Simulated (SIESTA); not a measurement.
## NbAl3 under changes of volume

One of the cells (15.774 Å³/atom); the others are scaled copies at fixed shape and fractional positions:

```
Nb Al
1.0
    -1.91698    1.91698    4.29245
     1.91698   -1.91698    4.29245
     1.91698    1.91698   -4.29245
Nb Al
1 3
Direct
  0.00000 0.00000 0.00000
  0.25000 0.75000 0.50000
  0.75000 0.25000 0.50000
  0.50000 0.50000 0.00000
```

The cell comes from a database or a generator and needn't be the stable form of this composition.

```yaml
Program: SIESTA 5.4.2
Functional: LDA
Potentials_or_basis: PseudoDojo 0.4 standard (LDA files)
Basis: DZP (energy shift 0.003 Ry; two zetas on semicore shells)
Grid_cutoff: 800 Ry
Energy_shift: 0.003 Ry
k_mesh: 10 × 10 × 10
Occupations: fermi-dirac, width 0.05 eV
Spin: no spin polarisation
```

| volume (Å³/atom) | energy over the lowest point (meV/atom) | pressure (GPa) |
| --- | --- | --- |
| 14.828 | 5.70 | 4.6 |
| 15.143 | 0.00 | 1.4 |
| 15.459 | 0.25 | -1.5 |
| 15.774 | 5.88 | -4.1 |
| 16.089 | ? | ? |
| 16.405 | 31.16 | -8.5 |
| 16.720 | 49.86 | -10.4 |

What does the run at 16.089 Å³/atom give?

Energy over the lowest point 16.35 meV/atom; pressure -6.4 GPa.

Worked out: A Birch-Murnaghan fit of order 3 (a polynomial in V^(-2/3)) to the other rows has its minimum at 15.29 Å³/atom with B0 = V·E''(V) = 140 GPa and B' = 4.1 at fixed shape and positions, which overstates the stiffness. It gives 16.32 meV/atom at 16.089 Å³/atom, against the run's 16.35, and -dE/dV = -6.5 GPa, against -6.4.

Energies are extrapolated to zero smearing.

Caveats: the basis of atomic orbitals isn't converged, which shifts pressures, moduli and gaps.

Timing: 7 timed runs behind this (LDA single point; inputs of 4 atoms) took 4.9 to 8.5 min of wall time each (median 8 min), on one thread of Arm Neoverse V2 or Intel Xeon Platinum 8259CL (Skylake/Cascade Lake). Launch command of the longest: `siesta NbAl3.fdf > NbAl3.out 2>&1`. The hosts were shared with other jobs.
